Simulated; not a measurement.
# What moves the field gradients of SnI4?

Cell of run 1: a structure deposited in the COD, its atoms then relaxed with PBE in this cell.

Space group Pa-3 (No. 205); a = 12.2600 Å.

```csv
site,Wyckoff,site symmetry,x,y,z
Sn,8c,.3.,0.1292,0.1292,0.1292
I9,8c,.3.,0.2565,0.2565,0.2565
I17,24d,1,0.0051,0.9991,0.2577
```

One atom of each set is listed.

All runs are DFT with the program (plane waves and PAW, scalar-relativistic unless spin–orbit coupling is named, Γ-centred meshes, Fermi–Dirac smearing where given) in this cell.

Run 1: PBE, atoms relaxed; 420 eV, 3×3×3 k-points, smearing 0.02 eV.
Run 2: r2SCAN, at the relaxed atoms; 500 eV, 3×3×3 k-points, smearing 0.02 eV.
Run 3: LDA, at the relaxed atoms; 420 eV, 3×3×3 k-points, smearing 0.02 eV.

Question: What does each run give, and what moves the gradients most?

Answer: 

| run | Sn V_zz (η) | I9 V_zz (η) | I17 V_zz (η) |
| --- | --- | --- | --- |
| 1 | -0.43 (0.00) | 86.7 (0.00) | 84.9 (0.01) |
| 2 | -0.42 (0.00) | 85.2 (0.00) | 83.8 (0.01) |
| 3 | -0.42 (0.00) | 87.1 (0.00) | 85.2 (0.01) |

V_zz in 10²¹ V/m². Against run 1, the gradient tensors on these sites move by at most 1.53 in run 2 (I9), 0.43 in run 3 (I9).

Without spin–orbit coupling the gradients at and beside I can be off by some per cent, at some sites by more. With these PAW files V_zz is typically within 2 to 3 % of all-electron values, but misses above 10 % occur on I, Sn.

Run times: 3 timed runs behind this (inputs of 40 atoms) took 2.1 to 7.2 min of wall time each, on 4 threads of Arm Neoverse V1. Launch command: `dft run input.yaml --threads 4 --pin off --max-ram 8192MiB --backend cpu --events-out ev --progress --plain --runs-dir out`. The hosts were shared, so the times are rough. The program was a development build.
